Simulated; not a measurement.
## SiBi2O5 at several levels of theory

One geometry, relaxed with PBE, and single points on it; plane waves with PAW potentials, scalar-relativistic unless the row names spin-orbit coupling. No spin polarisation. Meshes are on the primitive cell of 16 atoms. Gaps are the least over mesh and band path; pressure is positive in compression. Smearing is Gaussian, 0.02 eV.

```cif
data_structure
_symmetry_space_group_name_H-M 'Cmc2_1'
_symmetry_Int_Tables_number 36
_cell_length_a 15.4500
_cell_length_b 5.5687
_cell_length_c 5.4216
_cell_angle_alpha 90.000
_cell_angle_beta 90.000
_cell_angle_gamma 90.000
_cell_volume 466.45
loop_
_atom_site_label
_atom_site_type_symbol
_atom_site_symmetry_multiplicity
_atom_site_Wyckoff_symbol
_atom_site_fract_x
_atom_site_fract_y
_atom_site_fract_z
_atom_site_occupancy
Si1 Si 4 a 0.00000 0.32398 0.81032 1
Bi1 Bi 8 b 0.83372 0.21810 0.23092 1
O1 O 8 b 0.75011 0.48672 0.00992 1
O2 O 8 b 0.90975 0.17559 0.83026 1
O3 O 4 a 0.00000 0.52194 0.04547 1
```

```tsv
level	cutoff (eV)	k mesh	gap (eV)	pressure (GPa)	rough cost with bands (core-min)
PBE	420	6×6×4	2.75	0.0	15
```

Q: What do r2SCAN, LDA give on the same cell?

A:
```
 level cutoff (eV) k mesh gap (eV) pressure (GPa) rough cost with bands (core-min)
r2SCAN          500   6×6×4      3.19            -4.8                                22
   LDA          420   6×6×4      2.62            -8.2                                15
```

Spin-orbit coupling is left out except in a row that names it, which matters for the bands of heavy elements.

Hardware for the timed runs behind this: 4 threads of Arm Neoverse V1. The hosts were shared with other jobs. The program was a development build.
